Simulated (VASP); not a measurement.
Te2Pd:

```
Te Pd
1.0
     4.03650    0.00000    0.00000
    -2.01825    3.49571    0.00000
     0.00000    0.00000    5.12620
Te Pd
2 1
Direct
  0.33333 0.66667 0.25000
  0.66667 0.33333 0.75000
  0.00000 0.00000 0.00000
```

* Program: VASP 6.6.1
* Task: relaxation of cell and atoms
* Functional: PBEsol
* Dispersion: D3(BJ)
* Potentials or basis: VASP PAW PBE potentials, release 64 (Te, Pd)
* Cutoff: 520 eV
* k mesh: 9 × 9 × 6
* Occupations: gaussian, width 1 eV
* Spin: no spin polarisation

At the start: pressure -0.1 GPa; volume 24.11 Å³/atom.

**Question.** Where does the relaxation end?

**Answer.** Over 11 steps the energy falls by 38.5 meV/atom and the volume is 23.00 Å³/atom (-4.6 %); space group P-3m1 (No. 164, to 0.05 Å).

Step by step:
```tsv
step	energy change (eV)	largest force (eV/Å)	pressure (GPa)	volume (Å³)
1	0.0000	0.8380	-0.10	72.33
2	-0.0544	0.4844	-1.52	72.18
3	-0.0848	0.0991	-3.40	71.90
4	-0.1076	0.1495	-1.83	70.22
5	-0.1117	0.1903	-0.83	69.26
6	-0.1117	0.1930	-0.76	69.20
7	-0.1142	0.1171	-0.46	69.11
8	-0.1156	0.0010	0.03	68.96
9	-0.1156	0.0028	0.03	68.97
10	-0.1156	0.0018	0.02	68.98
11	-0.1156	0.0008	-0.01	69.00
```

Final structure:
```
Te Pd
1.0
     3.98712    0.00000    0.00000
    -1.99356    3.45295    0.00000
     0.00000    0.00000    5.01220
Te Pd
2 1
Cartesian
  0.0000 2.3020 1.3761
  1.9936 1.1510 3.6361
  0.0000 0.0000 0.0000
```

Caveat: the PAW data sets were made with another functional, which shifts forces and pressure a little; pairwise dispersion overbinds metals, which lowers pressure and volume.

The PBEsol+D3(BJ) cell relaxation behind this (3 atoms in its input) took 9.6 min of wall time on one MPI rank of AMD EPYC 7R13 (Zen 3). The command was `mpirun -np 1 vasp_std > vasp.out`. The host was shared with other jobs, which can slow a run.
